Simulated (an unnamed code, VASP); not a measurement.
Given: the input of a run of VASP 6.6.1 on Ir.

File INCAR:

```
SYSTEM = Ir
ALGO     = Normal         ! electronic algorithm
EDIFF    = 1E-7           ! SCF threshold, eV
ENCUT    = 520            ! plane-wave cutoff, eV
GGA      = PS             ! functional
ISIF     = 2              ! what is computed and relaxed
ISMEAR   = -1             ! smearing method
LASPH    = .True.         ! aspherical terms in the spheres
LCHARG   = .False.        ! write CHGCAR
LREAL    = .False.        ! projectors in reciprocal space
LWAVE    = .False.        ! write WAVECAR
NBANDS   = 16             ! bands
NELM     = 80             ! most SCF steps
PREC     = Accurate       ! precision mode
SIGMA    = 0.05           ! smearing width, eV
```

KPOINTS

```
k-points
0
Gamma
  11 11 6
  0 0 0
```

POSCAR

```
Ir
1.0
    2.6952115654      0.0000000000      0.0000000000
   -1.3476057827      2.3341216842      0.0000000000
    0.0000000000      0.0000000000      4.3711972971
Ir
2
Direct
    0.3333333333      0.6666666667      0.2500000000
    0.6666666667      0.3333333333      0.7500000000
```

Potentials or basis: VASP PAW PBE potentials, release 64 (Ir).

Run with:

```sh
$ cat potpaw_PBE.64/Ir/POTCAR > POTCAR
$ mpirun -np 1 vasp_std > vasp.out
```

Q: Translate it to the unnamed code. Potentials there: unnamed-code PAW.

A: As run (the cutoff follows the program's own potentials):

The input input.yaml:

```yaml
crystal:
  lattice:
    - [2.6952115654, 0.0, 0.0]
    - [-1.3476057827, 2.3341216842, 0.0]
    - [0.0, 0.0, 4.3711972971]
  atoms:
    - { symbol: Ir, position: [0.3333333333, 0.6666666667, 0.25] }
    - { symbol: Ir, position: [0.6666666667, 0.3333333333, 0.75] }
hamiltonian:
  xc: pbesol
  pseudopotentials: { kind: paw }
kpoints:
  mp_grid: { grid: [11, 11, 6] }
scf:
  occupations: { method: fermi_dirac, width: 0.05 }
output:
  forces: true
  stress: true
  eigenvalues: true
```

Potentials or basis: unnamed-code PAW.

Launch:

```console
$ dft run input.yaml --threads 1 --pin off --max-ram 3584MiB --backend cpu --events-out ev --progress --plain --runs-dir out
```

Both were run:

|  | VASP | unnamed code | unnamed code less VASP |
| --- | --- | --- | --- |
| gap on the k mesh at the Fermi level (eV) | none | none | - |
| pressure (GPa) | 12.1 | 10.9 | -1.19 |
| largest component of the traceless stress (GPa) | 0.10 | 0.05 | -0.050 |

A gap of «none» marks a metal or a gap that the smearing closes. The two sets of potentials don't hold the same shells in valence.

Caveats: the PAW data sets were made with another functional, which shifts forces and pressure a little (VASP); the PAW data sets come from PBE, with cores solved anew for the run's functional, which leaves a small shift of forces and pressure (unnamed code). The runs have no spin-orbit coupling, so splittings on Ir are missing.

How long it took:

|  | VASP | unnamed code |
| --- | --- | --- |
| wall time | not given | 1.2 s |
| run on | 1 core | 1 thread |
| processor | Intel Xeon Platinum 8375C (Ice Lake) | Intel Xeon at 2.3 GHz |
| launch command | `mpirun -np 1 vasp_std > vasp.out` | `dft run input.yaml --threads 1 --pin off --max-ram 3584MiB --backend cpu --events-out ev --progress --plain --runs-dir out` |

Each run was timed once on a host shared with other jobs, which can slow it. A run may also have computed things that aren't shown. The unnamed code was a development build. These times show the scale of the cost.
